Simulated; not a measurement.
## CdO (Monteponite) under changes of volume

One of the cells (12.970 Å³/atom); the others are scaled copies at fixed shape and fractional positions:

```xyz
2
Lattice="0.0000 2.3495 2.3495 2.3495 0.0000 2.3495 2.3495 2.3495 0.0000" Properties=species:S:1:pos:R:3 pbc="T T T"
Cd    0.0000    0.0000    0.0000
O     2.3495    2.3495    2.3495
```

```yaml
Program: an electronic-structure code
Functional: r2SCAN
Potentials_or_basis: all-electron LAPW, scalar-relativistic
Cutoff: 306 eV (chosen from the basis error)
Basis_error_allowed: 0.001 eV/atom
k_mesh: 10 × 10 × 10
Occupations: fermi-dirac, width 0.05 eV
Spin: no spin polarisation
```

```csv
volume (Å³/atom),energy over the lowest point (meV/atom),pressure (GPa)
12.191,27.59,11.4
12.451,12.47,7.4
12.710,3.49,3.8
12.970,0.00,0.6
13.229,?,?
13.488,7.14,-4.8
13.748,16.78,-7.1
```

Q: What does the run at 13.229 Å³/atom give?

A: Energy over the lowest point 1.39 meV/atom; pressure -2.2 GPa.

Worked out: A Birch-Murnaghan fit of order 3 (a polynomial in V^(-2/3)) to the other rows has its minimum at 13.02 Å³/atom with B0 = V·E''(V) = 148 GPa and B' = 4.7. It gives 1.40 meV/atom at 13.229 Å³/atom, against the run's 1.39, and -dE/dV = -2.3 GPa, against -2.2.

Energies are extrapolated to zero smearing.

The runs don't all hold the same shells in valence.

Timing: 7 timed runs behind this (r2SCAN single point; inputs of 2 atoms) took 11 to 12 s of wall time each (median 12 s), on one thread of Arm Neoverse V1. Launch command: `dft run input.yaml --threads 1 --pin off --max-ram 3072MiB --backend cpu --events-out ev --progress --plain --runs-dir out`. The hosts were shared, and the program was a development build.
